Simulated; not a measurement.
# TiNi: the effect of functional

TiNi:

```
Ni Ti
1.0
     3.00786    0.00000    0.00000
     0.00000    3.00786    0.00000
     0.00000    0.00000    3.00786
Ni Ti
1 1
Direct
  0.00000 0.00000 0.00000
  0.50000 0.50000 0.50000
```

The cell comes from a database or a generator and needn't be the stable form of this composition.

The cell isn't the ideal one: volume scaled by 1.02.

Alike in all runs:

* Program: an electronic-structure code
* Task: single point
* Potentials or basis: all-electron LAPW, scalar-relativistic
* Basis error allowed: 0.001 eV/atom
* k mesh: 9 × 9 × 9
* Occupations: fermi-dirac, width 0.05 eV
* Spin: collinear spin, ferromagnetic start
* Starting moments: [1.0, 1.0] μB

| functional | cutoff | pressure (GPa) | moment (μB) |
| --- | --- | --- | --- |
| LDA | 275 eV (chosen from the basis error) | ? | ? |
| PBEsol | 275 eV (chosen from the basis error) | -6.2 | 0.00 |
| r2SCAN | 276 eV (chosen from the basis error) | -2.9 | 0.61 |

Problem. What does the run with functional LDA give?

Solution. Pressure -11.6 GPa; moment 0.00 μB.

Caveats: the starting moments weren't kept (some runs).

Wall times with 2 atoms in the input: LDA single point, 6.3 s; PBEsol single point, 8.7 s; r2SCAN single point, 18 s. They ran on 2 threads of Intel Xeon 6975P-C (Granite Rapids). This isn't a like-for-like benchmark. The hosts were shared, so the times are rough. The program was a development build.
